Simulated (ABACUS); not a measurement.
LaAg: equation of state with PBE

LaAg:

```
CELL_PARAMETERS angstrom
3.76000 0.00000 0.00000
0.00000 3.76000 0.00000
0.00000 0.00000 3.76000
ATOMIC_POSITIONS crystal
La 0.50000 0.50000 0.50000
Ag 0.00000 0.00000 0.00000
```

```
Program                                       : ABACUS 3.10.1
Task                                          : equation of state
Functional                                    : PBE
Potentials or basis                           : PseudoDojo NC SR 0.4.1 PBE standard
Cutoff                                        : 1510 eV
Density cutoff                                : 6041 eV
Basis                                         : plane waves
k mesh                                        : 7 × 7 × 7
Occupations                                   : fermi-dirac, width 0.05 eV
Spin                                          : no spin polarisation
Radial cutoff of the potentials (pseudo_rcut) : 10 bohr
SCF threshold on the density                  : 1e-08
Max SCF steps                                 : 100
Eigensolver                                   : dav
Mixing                                        : broyden
Mixing share                                  : 0.7
Symmetry key                                  : 1
Bands                                         : 19
```

```json
{"Equilibrium volume": "28.08 Å³/atom (rough: see the caveat)", "Bulk modulus": "50 GPa (rough)"}
```

Energy against volume, from the lowest point:
```csv
volume (Å³/atom),energy (meV/atom)
24.984,65.59
25.516,43.38
26.047,26.30
26.579,13.84
27.110,5.57
27.642,1.08
28.173,0.00
```

All runs of the series together: 110 s on 4 threads of Intel(R) Xeon(R) Platinum 8488C (Sapphire Rapids), on a shared host.

Caveat: the minimum lies near or beyond the end of the volumes run. The run has no spin-orbit coupling, so splittings on La are missing.
